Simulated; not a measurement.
**K2ZnH4 — field gradients at the nuclei**

The cell is a computed structure from the Materials Project (it need not be an observed phase), taken as it stands.

Space group Pnma (No. 62); a = 7.7273, b = 5.7802, c = 10.1879 Å.

```
site  Wyckoff  site symmetry       x       y       z
  K1       4c            .m.  0.6593  0.2500  0.0916
  K5       4c            .m.  0.9864  0.2500  0.8127
  Zn       4c            .m.  0.7356  0.2500  0.4182
 H13       8d              1  0.8125  0.4820  0.3457
 H21       4c            .m.  0.5242  0.2500  0.4123
 H25       4c            .m.  0.3077  0.2500  0.9291
```

One atom of each set is listed.

Method: Kohn–Sham DFT, PBE, plane waves and PAW, scalar-relativistic, 420 eV cutoff, Γ-centred 4×5×3 k-points, Fermi–Dirac smearing 0.02 eV.

Conventions: |V_zz| ≥ |V_yy| ≥ |V_xx|, η = (V_xx − V_yy)/V_zz, C_Q = eQV_zz/h. ν_Q = 3|C_Q|/[2I(2I − 1)].

39K: I = 3/2, Q = 60.30 mb; ⁶⁷Zn: I = 5/2, Q = 122.0 mb; 2H: I = 1, Q = 2.858 mb. Quadrupole moments are those of Pyykkö's year-2017 table.

Q: Which values are expected at the nuclei?

A: 

```tsv
site	atoms	first shell	C_Q (MHz)	η	ν_Q (MHz)
K1	4	11 H at 2.82–3.43 Å; also 4 Zn at 3.28–3.48 Å, 3 K at 3.80–3.83 Å	0.672	0.13	0.336
K5	4	9 H at 2.72–3.06 Å	-0.754	0.86	0.377
Zn	4	4 H at 1.64–1.65 Å	2.92	0.66	0.438
H13	8	1 Zn at 1.64 Å; also 5 K at 2.72–3.15 Å	0.052	0.04	0.077
H21	4	1 Zn at 1.64 Å; also 4 K at 2.82–3.06 Å	0.054	0.03	0.080
H25	4	1 Zn at 1.65 Å; also 5 K at 2.75–3.18 Å	0.048	0.01	0.073
```

At H13, H21 and H25 V_zz points along its bond to Zn (within 1°) in each case.

The run behind this (28 atoms in its input) needed 26 s of wall time on one thread of AMD EPYC 9R45 (Zen 5). Command: `dft run input.yaml --threads 1 --pin off --max-ram 2560MiB --backend cpu --events-out ev --progress --plain --runs-dir out`. The host was shared, and the program was a development build.
